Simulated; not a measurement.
# A vibration from a frozen displacement in TiSi

The calculation used DFT PBEsol, scalar-relativistic, plane waves, PAW. Settings: plane waves to 420 eV, k-mesh 6×12×8 (Γ-centred), Gaussian smearing 0.15 eV. No spin polarisation. Energies are free energies at this smearing, counted from the undisturbed cell; pressure is positive in compression.

The undisturbed cell (relaxed at this level; it needn't be the usual structure):

```
Ti Si
1.0
     6.45181    0.00000    0.00000
     0.00000    3.62244    0.00000
     0.00000    0.00000    4.96380
Ti Si
4 4
Direct
  0.67611 0.25000 0.37059
  0.32389 0.75000 0.62941
  0.82389 0.75000 0.87059
  0.17611 0.25000 0.12941
  0.54412 0.25000 0.85363
  0.45588 0.75000 0.14637
  0.95588 0.75000 0.35363
  0.04412 0.25000 0.64637
```

Atom 1 (Ti) is moved by x along the Cartesian unit vector (0.000, 0.000, 1.000); the cell and all other atoms stay fixed. The cell's volume is 116.01 Å³; the moved atoms weigh 47.867 u together and the others 255.941 u.

```csv
x (Å),ΔE (meV/cell),total force on the moved atoms along the move (eV/Å),pressure (GPa)
-0.1000,59.80,1.1813,0.2323
-0.0600,21.84,0.7164,0.0919
-0.0200,2.55,0.2465,0.0195
0.0000,0.00,0.0085,0.0092
0.0400,9.31,-0.4763,0.0407
0.0800,38.30,-0.9760,0.1431
0.1000,60.38,-1.2326,0.2213
```

Q: What frequency belongs to this motion?

A: The force constant is k = −dF/dx = 11.973 eV/Å², from the parabola through x = -0.0200, 0 and 0.0400. In every cell the moved atoms swing against the rest, so the mass is μ = m₁m₂/(m₁ + m₂) = 40.325 u, and ν̃ = 521.5 cm⁻¹ × √(|k|/μ) = 284 cm⁻¹. The pattern needn't be a normal mode: ν̃² is then a weighted mean of the squared nonzero frequencies at the zone centre of this cell, so it lies between the lowest and the highest of them.

Q: How far does the harmonic law reach?

A: At x = -0.100 Å, kx²/2 = 59.87 meV against the computed 59.80 meV (-0.1 %): the well is still close to harmonic there.

In a metal these slopes depend on the k mesh and the smearing.

The titanium atom sits in a stiff, single-minimum well, as expected where Ti 3d-Si 3p bonding and short-range repulsion both resist a change in the Ti-Si distances. The well is slightly lopsided: the restoring force reaches 1.2326 eV/Å in size at x = 0.1000 Å, but 1.1813 eV/Å at -0.1000 Å. The site's mirror plane contains the direction of motion, so a cubic term is allowed; the steeper side probably reflects the short, nearly head-on Ti-Si contact there. The energies hide much of this asymmetry because the small residual force at the origin offsets the cubic term, so the close harmonic match at -0.1000 Å is partly a cancellation.

Pressure rises for displacements either way, which means that this force constant stiffens as the cell is compressed with fractional coordinates held fixed, the usual sign for a bond-stretching motion. The positive curvature doesn't establish dynamical stability, since a weighted mean of squared frequencies can stay positive with a soft mode among them, and modes away from the zone centre aren't sampled.

Time and hardware: 7 of the runs behind this (PBEsol single point; inputs of 8 atoms) needed 21 to 73 s of wall time each (median 73 s), on 2 threads of Arm Neoverse N1 or Intel Xeon Platinum 8259CL (Skylake/Cascade Lake). Launch command: `dft run input.yaml --threads 2 --pin off --max-ram 5120MiB --backend cpu --events-out ev --progress --plain --runs-dir out`. The hosts were shared with other jobs. The program was a development build.
